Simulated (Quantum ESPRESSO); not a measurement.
CuO (Tenorite) under changes of volume

One of the cells (10.163 Å³/atom); the others are scaled copies at fixed shape and fractional positions:

```
CELL_PARAMETERS angstrom
2.34465 -1.71340 0.00000
2.34465 1.71340 0.00000
-0.86055 0.00000 5.05944
ATOMIC_POSITIONS crystal
Cu 0.49680 0.00320 0.50000
Cu 0.00320 0.49680 0.00000
O 0.40560 0.57140 0.75370
O 0.57140 0.40560 0.25370
```

| Property | Result |
| --- | --- |
| Program | Quantum ESPRESSO 7.5 |
| Functional | r2SCAN |
| Potentials or basis | SG15 PBE 1.2 |
| Cutoff | 1197 eV |
| Density cutoff | 4789 eV |
| k mesh | 4 × 4 × 2 |
| Occupations | fermi-dirac, width 0.05 eV |
| Spin | no spin polarisation |

```csv
volume (Å³/atom),energy over the lowest point (meV/atom),pressure (GPa)
9.553,19.26,11.8
9.756,7.33,7.0
9.959,1.11,2.8
10.163,0.00,-1.0
10.366,3.44,-4.4
10.569,10.94,-7.4
10.772,?,?
```

Problem. What does the run at 10.772 Å³/atom give?

Solution. Energy over the lowest point 22.07 meV/atom; pressure -10.1 GPa.

Worked out: A Birch-Murnaghan fit of order 3 (a polynomial in V^(-2/3)) to the other rows has its minimum at 10.11 Å³/atom with B0 = V·E''(V) = 184 GPa and B' = 4.7 at fixed shape and positions, which overstates the stiffness. It gives 22.05 meV/atom at 10.772 Å³/atom, against the run's 22.07, and -dE/dV = -10.1 GPa, against -10.1.

Energies are extrapolated to zero smearing.

Caveats: all runs use coarse meshes; the potentials were made for another functional, which shifts forces and pressure; the run has no spin polarisation.

Timing: 7 timed runs behind this (r2SCAN single point; inputs of 4 atoms) took 41 to 51 s of wall time each (median 44 s), on 2 MPI ranks of Intel Xeon 6975P-C (Granite Rapids). Launch command: `OMP_NUM_THREADS=1 mpirun -n 2 pw.x -nk 2 -in pw.in > pw.out`. The hosts were shared with other jobs, which can slow a run.
